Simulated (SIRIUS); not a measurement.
Zr: equation of state with WC

Crystal: Zr.

```
Zr
1.0
    -1.81000    1.81000    1.81000
     1.81000   -1.81000    1.81000
     1.81000    1.81000   -1.81000
Zr
1
Direct
  0.00000 0.00000 0.00000
```

This isn't the form of Zr at room conditions, which is hcp.

```yaml
Program: SIRIUS 7.12.0
Task: equation of state
Functional: WC
Potentials_or_basis: all-electron FP-LAPW
Cutoff: 163 eV
Basis: apw+lo standard
k_mesh: 10 × 10 × 10
Occupations: fermi-dirac, width 0.05 eV
Spin: no spin polarisation
Muffin_tin_radii: Zr 2.54 bohr
Basis_cutoff_gk_cutoff: 3.46 1/bohr
Cutoff_of_density_and_potential_pw_cutoff: 20 1/bohr
lmax_of_the_basis: 10
lmax_of_density_and_potential: 8
Valence_relativity: iora
Core_states: Zr 1s2s2p3s3p3d
Local_orbitals_radial_functions: Zr 13
Smallest_sphere_radius_times_basis_cutoff: 8.79
```

The equilibrium volume is 21.79 Å³/atom (rough: see the caveat). The bulk modulus is 92 GPa (rough).

Energy against volume, from the lowest point:
```
volume (Å³/atom)  energy (meV/atom)
          22.296               0.00
          22.770               8.75
          23.245              22.28
          23.719              40.35
          24.193              62.65
          24.668              88.43
          25.142             117.76
```

All runs of the series together: 2.5 min on 1 thread of Arm Neoverse V1 (shared host).

Caveat: the minimum lies near or beyond the end of the volumes run.
